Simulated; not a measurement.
# Equation of state of YbO

```yaml
crystal:
  lattice:
    - [0.00000, 2.37453, 2.37453]
    - [2.37453, 0.00000, 2.37453]
    - [2.37453, 2.37453, 0.00000]
  atoms:
    - { symbol: Yb, position: [0.00000, 0.00000, 0.00000] }
    - { symbol: O, position: [0.50000, 0.50000, 0.50000] }
```

Structure from Materials Project entry mp-1216 (possibly hypothetical), not relaxed further.

Semilocal functionals without a Hubbard term describe localised f shells poorly; where the shell is localised, the real material differs.

Spin–orbit coupling is left out, though it moves levels of the heavy atoms by tenths of an eV or more.

Methods: DFT, LDA, all-electron LAPW, scalar-relativistic; DFT, LDA, PAW with the program's default frozen-core files, scalar-relativistic.

For LAPW: a Γ-centred 10×10×10 k mesh, Fermi–Dirac smearing of 0.01 eV, basis error target 0.5 meV/atom, no spin polarisation. PAW takes a cutoff of 420 eV at this cell (files made with PBE, cores remade for this functional). The runs share mesh, smearing and spin set-up. Plane-wave (PAW) pressures include the program's estimate of the Pulay term.

The cell above is scaled evenly, with fractional coordinates and shape held.

```tsv
V/V(cell)	V (Å³/atom)	P, LAPW (GPa)	P, PAW (GPa)
0.9500	12.719	-0.40	-0.45
0.9750	13.054	-4.12	-4.16
1.0000	13.389	-7.23	-7.28
1.0250	13.723	-9.96	-10.01
1.0500	14.058	-12.28	-12.31
```

Cost: 10 timed runs behind this (inputs of 2 atoms) needed 2 to 14 s of wall time each (median 9.2 s), on one thread (processor not recorded). The program was a development build.
